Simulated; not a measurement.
# Ga2AsP: computed properties

Theory: DFT PBE, scalar-relativistic, plane waves, PAW.

Cutoff 420 eV; k points 9×9×9 on the computed 4-atom cell (Γ-centred); Gaussian smearing, width 0.02 eV; no spin polarisation.

The structure is relaxed at this level of theory with its symmetry kept. Whether it is the stable form of this composition wasn't checked.

The structure is trigonal, space group R3m (No. 160). Conventional cell: a = 3.976 Å, b = 3.976 Å, c = 19.492 Å, α = 90.00°, β = 90.00°, γ = 120.00°. Ga (site symmetry 3m) has 3 P at 2.42 Å and 1 As at 2.48 Å as nearest neighbours. Around Ga (site symmetry 3m) lie 1 P at 2.39 Å and 3 As at 2.45 Å. P (site symmetry 3m) has 4 Ga at 2.39 to 2.42 Å as nearest neighbours. Around As (site symmetry 3m) lie 4 Ga at 2.45 to 2.48 Å.

* Volume per atom: 22.24 Å³
* Formation energy from the elements' standard states (uncorrected): -0.381 eV/atom
* Kohn–Sham band gap: 0.73 eV
* Löwdin character of the top 1 eV of the valence band: As 4p 51 %, P 3p 25 %, Ga 4p 21 %
* Löwdin character of the lowest 1 eV of the conduction band: Ga 4p 28 %, Ga 4s 27 %, P 3p 13 %, P 3s 12 %, unprojected 7 %
* Bader charges (e): Ga (1 in the cell) 0.80, Ga (1 in the cell) 0.72, P (1 in the cell) -0.83, As (1 in the cell) -0.69

Time and hardware: 4 timed runs behind this (inputs of 2 to 4 atoms) needed 5.6 s to 2.7 min of wall time each, on one thread of Arm Neoverse V1 (where recorded). For example: PBE single point, 2.7 min. Launch command of the longest: `dft run input.yaml --threads 1 --pin off --max-ram 2560MiB --backend cpu --events-out ev --progress --plain --runs-dir out`. Some hosts were shared, and the program was a development build.
